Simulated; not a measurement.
YbAs, 2 atoms in the cell. The structure is cubic, space group Fm-3m (No. 225). The conventional cell has a = 5.698 Å, b = 5.698 Å, c = 5.698 Å, α = 90.00°, β = 90.00°, γ = 90.00°. Yb (site symmetry m-3m) is surrounded by 6 As at 2.85 Å. As (site symmetry m-3m) has 6 Yb at 2.85 Å as nearest neighbours. 

* Program: an electronic-structure code
* Task: single point
* Functional: PBE
* Potentials or basis: all-electron LAPW, scalar-relativistic
* Cutoff: 269 eV (chosen from the basis error)
* Basis error allowed: 0.001 eV/atom
* k mesh: 8 × 8 × 8
* Occupations: gaussian, width 0.025 eV
* Spin: collinear spin, ferromagnetic start
* Starting moments: [1.0, 0.0] μB

Potentials or basis: all-electron LAPW, scalar-relativistic.

Command:

```console
$ dft run input.yaml --threads 2 --pin off --max-ram 6144MiB --backend cpu --events-out ev --progress --plain --runs-dir out
```

Hardware: 2 threads of Intel(R) Xeon(R) Platinum 8375C CPU @ 2.90GHz (Ice Lake), on a shared host.

**Question.** Estimate the wall time of this run.

**Answer.** It took 42 s on 2 threads of Intel(R) Xeon(R) Platinum 8375C CPU @ 2.90GHz (Ice Lake), with other jobs on the host, peak memory 0.49 GiB. Counts: scf iterations 26, plane waves 459, k points 29, bands 35.
